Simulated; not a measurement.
**AgBiSe2: what symmetry allows forces and stress to be**

```xyz
4
Lattice="2.0374 1.1763 6.3561 -2.0374 1.1763 6.3561 0.0000 -2.3525 6.3561" Properties=species:S:1:pos:R:3 pbc="T T T"
Ag    0.0000    0.0000    0.0000
Bi    0.0000    0.0000    9.5342
Se    0.0000    0.0000   13.7699
Se    0.0000    0.0000    5.2984
```

All numbers below come from DFT PBE, scalar-relativistic, plane waves, PAW.

Cutoff 420 eV; k points 12×12×12 on the computed 4-atom cell (Γ-centred); Gaussian smearing, width 0.05 eV; no spin polarisation.

This distorted cell has space group R-3m, with 12 operations.

Problem. Without a calculation: in which directions can each atom feel a force?

Solution. A force must be left unchanged by every operation that keeps its atom in place, so it lies in the space that those operations leave fixed. Atoms that the group maps onto each other feel forces of one size.
```tsv
atom	site symmetry	operations at the site	equivalent to atom	allowed force (Cartesian)
Ag1	-3m	12	1	none
Bi2	-3m	12	2	none
Se3	3m	6	3	along (0.00, 0.00, 1.00)
Se4	3m	6	3	along (0.00, 0.00, 1.00)
```

That leaves 1 independent force component of 12. A relaxation in this cell that keeps the symmetry moves the atoms in these directions alone.

Problem. And the stress tensor?

Solution. It must be invariant under the point group, which leaves 2 independent components: yz, xz, xy vanish; xx = yy.

Problem. Do the computed values obey this?

Solution. Yes. Forces (eV/Å):
```
Ag1  0.000  0.000  0.000
Bi2  0.000  0.000  0.000
Se3  0.000  0.000  3.049
Se4  0.000  0.000 -3.049
```

Stress (GPa, compression positive, xx yy zz yz xz xy): 11.08 11.08 4.79 0.00 0.00 0.00. The program imposes the same operations on density, forces and stress, so this confirms the analysis and is no independent test of the calculation.

Spin–orbit coupling is left out, which can shift energies with elements as heavy as these.

Time and hardware: the PBE single point behind this (4 atoms in its input) needed 59 s (wall time) on one thread (processor not recorded). Launch command: `dft run input.yaml --threads 1 --pin off --max-ram 1331MiB --backend cpu --events-out ev --progress --plain --runs-dir out`. The program was a development build.
